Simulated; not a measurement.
## CuPd: how the free axis answers a strain

CuPd, Pm-3m, a = 2.980 Å. The structure is a COD entry; whether it is the stable form wasn't checked. The program: r2SCAN, PAW, 500 eV, Γ-centred 18×18×18 mesh on 2 atoms, Gaussian smearing 0.10 eV; no spin polarisation. Series: uniaxial strain along c, with a, b and atoms relaxed; x is the strain in per cent. y is the change of a in per cent of 2.980 Å.

| x (%) | y (%) |
| --- | --- |
| -3.0 | ? |
| -2.0 | 0.93 |
| -1.0 | 0.46 |
| 0.0 | 0.00 |
| 1.0 | -0.45 |
| 2.0 | -0.89 |
| 3.0 | -1.33 |

Problem. Fit y = c1 x + c2 x² to the other rows, say what c1 measures, and predict the missing y.

Solution. Least squares on the rows shown. y = −0.4557 x + 0.004382 x². So −c1 = 0.456 is Poisson's ratio for this pair of axes. At x = -3.0 the fit asked for gives 1.41 %. The run gave 1.40 %, so the fit is 0.01 % too high, a small miss on the scale of the series.

Cost: 7 runs of about 34 core-minutes in all, on Arm Neoverse N1 (shared hosts).